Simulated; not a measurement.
**TaRu: do energies and stresses tell the same story?**

The calculation used DFT PBE, scalar-relativistic, plane waves, PAW.

Settings: cutoff 420 eV, Γ-centred mesh 14×14×14 on the computed 2-atom cell, Gaussian smearing of 0.10 eV; no spin polarisation.

Relaxed cell: Pm-3m, a = 3.174 Å, b = 3.174 Å, c = 3.174 Å, α = 90.00°, β = 90.00°, γ = 90.00°, 2 atoms in the primitive cell. Whether it is the stable form of this composition wasn't checked.

Energies at zero smearing and pressures from the stress tensor, at volumes with shape and atoms relaxed:
```json
{"V (Å³/atom)": "14.065", "E − E(first) (meV/atom)": "0.00", "P (GPa)": "41.96"}
{"V (Å³/atom)": "14.544", "E − E(first) (meV/atom)": "-105.08", "P (GPa)": "28.83"}
{"V (Å³/atom)": "15.024", "E − E(first) (meV/atom)": "-174.03", "P (GPa)": "17.68"}
{"V (Å³/atom)": "15.503", "E − E(first) (meV/atom)": "-212.25", "P (GPa)": "8.15"}
{"V (Å³/atom)": "15.983", "E − E(first) (meV/atom)": "-224.06", "P (GPa)": "0.00"}
{"V (Å³/atom)": "16.462", "E − E(first) (meV/atom)": "-213.25", "P (GPa)": "-6.95"}
{"V (Å³/atom)": "16.942", "E − E(first) (meV/atom)": "-183.16", "P (GPa)": "-12.87"}
{"V (Å³/atom)": "17.581", "E − E(first) (meV/atom)": "-117.97", "P (GPa)": "-19.41"}
```

Check P = −dE/dV between neighbouring volumes, and get the bulk modulus from the pressures alone.

With 1 eV/Å³ = 160.2 GPa:
```json
{"middle V (Å³/atom)": "14.305", "−ΔE/ΔV (GPa)": "35.112", "mean P (GPa)": "35.392"}
{"middle V (Å³/atom)": "14.784", "−ΔE/ΔV (GPa)": "23.040", "mean P (GPa)": "23.254"}
{"middle V (Å³/atom)": "15.264", "−ΔE/ΔV (GPa)": "12.769", "mean P (GPa)": "12.917"}
{"middle V (Å³/atom)": "15.743", "−ΔE/ΔV (GPa)": "3.947", "mean P (GPa)": "4.079"}
{"middle V (Å³/atom)": "16.223", "−ΔE/ΔV (GPa)": "-3.611", "mean P (GPa)": "-3.474"}
{"middle V (Å³/atom)": "16.702", "−ΔE/ΔV (GPa)": "-10.056", "mean P (GPa)": "-9.912"}
{"middle V (Å³/atom)": "17.261", "−ΔE/ΔV (GPa)": "-16.335", "mean P (GPa)": "-16.142"}
```

The two differ by 0.28 GPa at most. The mean of two end pressures misses the average over a step by about ΔV² P″/12, up to 0.17 GPa here; with that taken off 0.11 GPa remains. The stress is the derivative of the free energy, not of the energy at zero smearing, and with free energies 0.01 GPa remains. Around V = 15.983 Å³/atom, the two neighbours give B = −V ΔP/ΔV = 15.983 × 15.11 / 0.959 = 251.8 GPa, against B0 = 250.5 GPa from the Birch–Murnaghan fit of the energies.

Spin–orbit coupling is left out, which can shift energies with elements as heavy as these.

Energies and stresses do tell the same story: both place the minimum at the same volume and give nearly the same stiffness, 251.8 and 250.5 GPa. The mean pressure lies above the energy slope in every interval, as expected when pressure is a convex function of volume. That curvature reflects a lattice that stiffens on compression, as the repulsion from overlapping cores and confined sp electrons grows faster than the d–d attraction.

The large bulk modulus fits a d band near half filling. Ta from group 5 and Ru from group 8 together fill mostly bonding states and leave most antibonding ones empty.

This agreement says little about resistance to shear. TaRu is known to be cubic at high temperature and to distort martensitically on cooling, probably because the distortion splits d states near the Fermi level. A relaxation started from the ideal cubic cell can stay there by symmetry, so zero pressure and a high bulk modulus are compatible with a tetragonal instability.

Wall times with 2 atoms in the input, where recorded: PBE single point (5 runs), 3.5 to 29 s each on one thread of Arm Neoverse V1; PBE cell relaxation, 11 s on one thread of Intel Xeon 6975P-C (Granite Rapids). Launch command: `dft run input.yaml --threads 1 --pin off --max-ram 2560MiB --backend cpu --events-out ev --progress --plain --runs-dir out`. Each time covers all that its run computed. The hosts were shared with other jobs. The program was a development build.
